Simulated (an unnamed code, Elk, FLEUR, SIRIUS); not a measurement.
Fitting the PBEsol energy curve of LaP

The structure is cubic, space group Fm-3m (No. 225). The conventional cell has a = 6.025 Å, b = 6.025 Å, c = 6.025 Å, α = 90.00°, β = 90.00°, γ = 90.00°. La (site symmetry m-3m) has 6 P at 3.01 Å as nearest neighbours. P (site symmetry m-3m) has 6 La at 3.01 Å as nearest neighbours.

The cell was scaled at fixed shape and fractions and run with SIRIUS, all-electron FP-LAPW, apw+lo standard; PBEsol, k mesh 8 × 8 × 8 on the cell of 2 atoms, fermi-dirac occupations of 0.05 eV, no spin polarisation, no spin-orbit coupling. Energies are those that the program minimises, any entropy of the smearing included. For a metal such a mesh isn't converged to the digits shown.

```csv
V (Å³/atom),energy over the lowest row (meV/atom)
25.6986,9.97
26.2454,2.03
26.7921,0.00
27.3389,3.21
27.8857,?
28.4325,23.67
28.9792,40.01
```

Q: Fit the third-order Birch-Murnaghan form, give V0, B0 and B′, and predict the energy left open.

A: With y = (V0/V)^(2/3), E = E0 + (9 V0 B0/16) [(y - 1)³ B′ + (y - 1)² (6 - 4y)]. Least squares through the rows shown give V0 = 26.7228 Å³/atom, E0 = -0.06 meV, B0 = 76.87 GPa (1 eV/Å³ = 160.218 GPa) and B′ = 3.85, with a largest miss of 0.02 meV. At V = 27.8857 the form with these constants gives 11.27 meV; the run gave 11.26 meV an atom. Other set-ups at this level, from all their volumes (Å³/atom, GPa): Elk, all-electron APW+lo, large basis: V0 26.724, B0 76.87; FLEUR, all-electron, FLAPW: V0 26.726, B0 76.86; the unnamed code, all-electron LAPW, scalar-relativistic: V0 26.720, B0 76.86; SIRIUS, PseudoDojo 0.4.1 PBEsol standard (scalar relativistic): V0 26.677, B0 76.88.

Wall time of the runs with 2 atoms in the input, where recorded: PBEsol equation of state in the unnamed code, 19 s on 2 threads. The hosts were shared with other jobs. The unnamed code was a development build.
